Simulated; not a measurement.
This script for an equation of state with a fit of SnO, space group P4/nmm with the DFT code, driven from Python holds a mistake.

Script `sno.py`:
```python
"""Bulk modulus of SnO from an E(V) curve."""

import dft as az
import numpy as np
from pymatgen.analysis.eos import EOS

config = {
    "smearing": "fixed",
    "kmesh": (6, 6, 4),
}

VECTORS = np.array([
    [3.7986, 0.0, 0.0],
    [0.0, 3.7986, 0.0],
    [0.0, 0.0, 4.8408],
])
SITES = [
    ("Sn", [0.5, 0.0, 0.2369]),
    ("Sn", [0.0, 0.5, 0.7631]),
    ("O", [0.0, 0.0, 0.0]),
    ("O", [0.5, 0.5, 0.0]),
]


def build(cell):
    crystal = az.Crystal(lattice=az.Lattice.of(cell))
    for symbol, position in SITES:
        crystal = crystal.atom(symbol, position)
    return crystal

# scale the volume, keep shape and fractions
volumes, energies = [], []
for scale in np.linspace(0.95, 1.07, 5):
    cell = VECTORS * scale ** (1 / 3)
    calc = (
        build(cell).calculation()
        .basis(38 * az.Ry)
        .occupations(config["smearing"])
        .functional(az.Functional.PBESOL)
        .kpoints(*config["kmesh"])
    )
    summary = calc.run(threads=1, backend="cpu").report
    volumes.append(abs(np.linalg.det(cell)) / len(SITES))
    energies.append(summary["free_energy_ev"] / len(SITES))
    print(f"V = {volumes[-1]:8.4f} A^3/atom  F = {energies[-1]:.5f} eV/atom")

for form in ["pourier_tarantola", "birch_murnaghan"]:
    fit = EOS(eos_name=form).fit(volumes, energies)
    print(f"{form:18s} V0 {fit.v0:8.4f} A^3/atom  B0 {fit.b0_GPa:7.1f} GPa  B1 {fit.b1:5.2f}")
```

```console
$ python sno.py
RunWarning: iter 1: σ=0 fill of 20 bands saw a band overlap (occupied 10.9411 eV > unoccupied 10.7168 eV) — on an unconverged iterate often a transient of an unconverged empty band; one that stands at the close is told there (band_overlap_at_count); if the [...]
RunWarning: the bands overlap at the fill by count (20 filled at each k-point of a channel): the highest filled level, 10.847702 eV at k-index 0, stands 0.1577 eV over the lowest empty one, 10.690034 eV at k-index 27, so that a fill of the lowest levels lies [...]
V =  16.5893 A^3/atom  F = -3255.34076 eV/atom
V =  17.1132 A^3/atom  F = -3255.35502 eV/atom
V =  17.6370 A^3/atom  F = -3255.35849 eV/atom
V =  18.1609 A^3/atom  F = -3255.35280 eV/atom
V =  18.6848 A^3/atom  F = -3255.33933 eV/atom
pourier_tarantola  V0  17.5603 A^3/atom  B0    96.1 GPa  B1  4.45
birch_murnaghan    V0  17.5602 A^3/atom  B0    96.0 GPa  B1  4.46
```
(Warnings from the package without file and line, shortened, repeats left out.)

No error stopped it. What is wrong with the input all the same?

The fault: fixed occupations, though the bands overlap at this level of theory. The correction:

```diff
--- before
+++ after
@@ -7,3 +7,4 @@
 config = {
-    "smearing": "fixed",
+    "smearing": "fermi_dirac",
+    "sigma": 0.1,
     "kmesh": (6, 6, 4),
@@ -37,3 +38,3 @@
         .basis(38 * az.Ry)
-        .occupations(config["smearing"])
+        .occupations(config["smearing"], width=config["sigma"])
         .functional(az.Functional.PBESOL)
```

The mended script runs so:

```console
$ python sno.py
V =  16.5893 A^3/atom  F = -3255.34288 eV/atom
V =  17.1132 A^3/atom  F = -3255.35650 eV/atom
V =  17.6370 A^3/atom  F = -3255.35949 eV/atom
V =  18.1609 A^3/atom  F = -3255.35347 eV/atom
V =  18.6848 A^3/atom  F = -3255.33977 eV/atom
pourier_tarantola  V0  17.5363 A^3/atom  B0    95.2 GPa  B1  4.42
birch_murnaghan    V0  17.5362 A^3/atom  B0    95.1 GPa  B1  4.45
```

Total energies depend on the potentials; only differences at equal settings carry meaning. Shape and fractional positions are held along the curve, so the bulk modulus is an upper value where they are free to relax, by a factor of two or more in layered or hydrogen-bonded cells. The structure is a deposited one; some such entries were measured under pressure or heat, so a shift against it needn't be the functional's error alone. Wall time of the script: 18 s on 1 thread of Arm Neoverse V2 (shared host), peak memory 0.5 GiB.
